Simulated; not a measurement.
PIr2:

```
Ir P
1.0
     0.00000    2.76750    2.76750
     2.76750    0.00000    2.76750
     2.76750    2.76750    0.00000
Ir P
2 1
Direct
  0.75000 0.75000 0.75000
  0.25000 0.25000 0.25000
  0.00000 0.00000 0.00000
```

* Program: an electronic-structure code
* Task: relaxation of cell and atoms
* Functional: PBE
* Potentials or basis: built-in PAW
* Cutoff: 420 eV (not typed: the program's choice for these potentials)
* k mesh: 8 × 8 × 8
* Occupations: fermi-dirac, width 0.05 eV
* Spin: no spin polarisation

At the start: volume 14.13 Å³/atom.

Q: How do energy, volume and symmetry change on relaxing?

A: It ends after 5 steps and the volume is 14.53 Å³/atom (+2.8 %); space group Fm-3m (No. 225, to 0.05 Å).

Step by step:
| step | energy change (eV) | largest force (eV/Å) | volume (Å³) |
| --- | --- | --- | --- |
| 1 | 0.0000 | 0.0000 | 42.39 |
| 2 | -0.0262 | 0.0000 | 43.98 |
| 3 | -0.0293 | 0.0000 | 43.61 |
| 4 | -0.0294 | 0.0000 | 43.59 |
| 5 | -0.0298 | 0.0000 | 43.59 |

Final structure:
```
Ir P
1.0
     0.00000    2.79327    2.79327
     2.79327    0.00000    2.79327
     2.79327    2.79327    0.00000
Ir P
2 1
Cartesian
  4.1899 4.1899 4.1899
  1.3966 1.3966 1.3966
  0.0000 0.0000 0.0000
```

Caveat: the plane-wave basis is chosen anew once the cell has moved, so the energies of steps on either side of that aren't comparable.

Timing: a run of the PBE cell relaxation behind this (3 atoms in its input) needed 5.2 s of wall time on 2 threads of Arm Neoverse V2, with a peak memory of 0.33 GiB. Command: `dft run input.yaml --threads 2 --pin off --max-ram 5632MiB --backend cpu --events-out ev --progress --plain --runs-dir out`. The host was shared, and the program was a development build.
